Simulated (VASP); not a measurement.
Input of a VASP 6.6.1 run:

File INCAR:

```
SYSTEM = GaAgS2
ALGO = Normal ; EDIFF = 1E-7
ENCUT = 520 ; GGA = PS
ISIF = 2 ; ISMEAR = 0
LASPH = .TRUE. ; LCHARG = .FALSE.
LREAL = .FALSE. ; LWAVE = .FALSE.
NELM = 80 ; PREC = Accurate
SIGMA = 0.02
```

KPOINTS

```
k-points
0
G
  5 5 5
  0 0 0
```

POSCAR

```
GaAgS2
5.7513
    0.707048244449     -0.707162836785      0.000000000000
    0.707048244449      0.707162836785      0.000000000000
   -0.705792750022      0.000000000000      0.903662003773
Ag Ga S
2 2 4
Direct
    0.1181659700      0.8722514400      0.5060386900
    0.8722514400      0.1181659700      0.0060386900
    0.6187343100      0.3692767100      0.5062666500
    0.3692767100      0.6187343100      0.0062666500
    0.7039799700      0.9945745200      0.2548551900
    0.4960802500      0.2829368300      0.7578384600
    0.9945745200      0.7039799700      0.7548551900
    0.2829368300      0.4960802500      0.2578384600
```

Potentials or basis: VASP PAW PBE potentials, release 64 (Ag, Ga_d, S).

Command:

```sh
$ cat potpaw_PBE.64/Ag/POTCAR potpaw_PBE.64/Ga_d/POTCAR potpaw_PBE.64/S/POTCAR > POTCAR
$ mpirun -np 1 vasp_std > vasp.out
```

**Question.** Predict the largest force.

**Answer.** 0.281 eV/Å.

**Question.** Predict the pressure.

**Answer.** -1.6 GPa.

Forces on the atoms (eV/Å):
```
Ag  -0.002  0.002  0.003
Ag  -0.002 -0.002  0.003
Ga   0.000  0.002  0.002
Ga   0.000 -0.002  0.002
S    0.195 -0.202  0.004
S   -0.194 -0.184 -0.009
S    0.195  0.202  0.004
S   -0.194  0.184 -0.009
```

Caveat: the PAW data sets were made with another functional, which shifts forces and pressure a little.

Cost: the PBEsol single point behind this (8 atoms in its input) took 4.1 min of wall time on one MPI rank of AMD EPYC 9R45 (Zen 5). The host was shared with other jobs, which can slow a run.
